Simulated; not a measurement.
Crystal: MoS2.

```
CELL_PARAMETERS angstrom
1.58000 0.91221 6.15000
-1.58000 0.91221 6.15000
0.00000 -1.82443 6.15000
ATOMIC_POSITIONS crystal
Mo 0.00000 0.00000 0.00000
S 0.41700 0.41700 0.41700
S 0.25000 0.25000 0.25000
```

Measurements of this composition are mostly on another form, of space group No. 194.

Base run:

| Property | Result |
| --- | --- |
| Program | unnamed code |
| Functional | PBE |
| Potentials or basis | all-electron LAPW, scalar-relativistic |
| Cutoff | 246 eV (chosen from the basis error) |
| Basis error allowed | 0.002 eV/atom |
| k mesh | 10 × 10 × 10 |
| Occupations | fermi-dirac, width 0.05 eV |
| Spin | no spin polarisation |

Its results: band gap on the k mesh 0.96 eV, indirect (least direct gap 1.96 eV); pressure 5.4 GPa; largest force 0.522 eV/Å.

**Question.** After a change of settings the same cell gave: band gap on the k mesh 1.06 eV, indirect (least direct gap 2.07 eV); pressure 4.2 GPa; largest force 0.363 eV/Å. Which change was it?
A. functional from PBE to r2SCAN
B. functional from PBE to PBEsol
C. functional from PBE to LDA

**Answer.** A.

r2SCAN gives the wider gap, since meta-GGAs in the generalised Kohn-Sham scheme recover part of the derivative discontinuity.

Wall times with 3 atoms in the input: LDA band structure, 50 s; PBEsol band structure, 51 s; PBE band structure, 51 s; r2SCAN band structure, 55 s. They ran on 2 threads of Arm Neoverse V2. The times give a sense of scale, and aren't a controlled comparison. The hosts were shared with other jobs. The program was a development build.
